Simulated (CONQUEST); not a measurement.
The system is AlAs.

```
As Al
1.0
     4.00279    0.00000    0.00000
     0.00000    4.00279    0.00000
     0.00000    0.00000    5.66080
As Al
2 2
Direct
  0.00000 0.50000 0.25000
  0.50000 0.00000 0.75000
  0.00000 0.00000 0.00000
  0.50000 0.50000 0.50000
```

Base run:

| Property | Result |
| --- | --- |
| Program | CONQUEST 1.3 |
| Functional | PBE |
| Potentials or basis | PseudoDojo NC PBE, SZP, grid cutoff 120 Ha |
| k mesh | 7 × 7 × 5 |
| Occupations | fermi-dirac, width 0.05 eV |
| Spin | no spin polarisation |

Its results: band gap on the k mesh 1.53 eV; pressure 6.4 GPa.

**Question.** The run is repeated on the same cell with these changes: potentials or basis from PseudoDojo NC PBE, SZP, grid cutoff 120 Ha to PseudoDojo NC PBE, DZ, grid cutoff 120 Ha. What comes out?

**Answer.** Band gap on the k mesh 1.76 eV; pressure 4.6 GPa.

Caveats: the atomic basis is small; an odd mesh through Γ misses points on the zone boundary, where band edges often lie; the basis of atomic orbitals isn't converged, which shifts pressures, moduli and gaps; the run breaks the cell's symmetry a little.

Run times: of two timed runs behind this (PBE single point), the shorter took 21 s of wall time and the longer 24 s, on one thread of Intel Xeon Gold 6455B (Sapphire Rapids). Launch command: `Conquest`. The hosts were shared with other jobs.
